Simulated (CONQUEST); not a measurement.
## TiAs under changes of volume

One of the cells (17.663 Å³/atom); the others are scaled copies at fixed shape and fractional positions:

```
As Ti
1.0
     3.68019    0.00000    0.00000
     0.00000    6.02367    0.00000
     0.00000    0.00000    6.37427
As Ti
4 4
Direct
  0.00000 0.25000 0.66667
  0.50000 0.25000 0.16667
  0.00000 0.75000 0.33333
  0.50000 0.75000 0.83333
  0.00000 0.00000 0.00000
  0.50000 0.00000 0.50000
  0.00000 0.50000 0.00000
  0.50000 0.50000 0.50000
```

The cell is a database's computed one.

```yaml
Program: CONQUEST 1.3
Functional: PBE
Potentials_or_basis: PseudoDojo NC PBE, DZP, grid of 40 × 64 × 72 points
k_mesh: 7 × 5 × 4
Occupations: fermi-dirac, width 0.05 eV
Spin: no spin polarisation
```

```tsv
volume (Å³/atom)	energy over the lowest point (meV/atom)	pressure (GPa)	largest force (eV/Å)
16.603	?	?	?
16.957	32.33	9.2	0.000
17.310	15.56	6.1	0.000
17.663	5.03	3.5	0.001
18.017	0.00	1.1	0.002
18.370	0.34	-1.3	0.002
18.723	5.67	-3.4	0.002
```

**Question.** What does the run at 16.603 Å³/atom give?

**Answer.** Energy over the lowest point 56.11 meV/atom; pressure 12.5 GPa; largest force 0.002 eV/Å.

Worked out: A Birch-Murnaghan fit of order 3 (a polynomial in V^(-2/3)) to the other rows has its minimum at 18.17 Å³/atom with B0 = V·E''(V) = 120 GPa (rough, since the energies scatter) at fixed shape and positions, which overstates the stiffness. It gives 55.60 meV/atom at 16.603 Å³/atom, against the run's 56.11, and -dE/dV = 12.1 GPa, against 12.5.

Energies are extrapolated to zero smearing.

Caveats: the basis of atomic orbitals isn't converged, which shifts pressures, moduli and gaps.

Run times: 7 timed runs behind this (PBE equation of state) needed 3 to 4.3 min of wall time each (median 4 min), on one thread of Intel Xeon 6975P-C (Granite Rapids). Launch command: `OMP_NUM_THREADS=1 Conquest`. The hosts were shared with other jobs, which can slow a run.
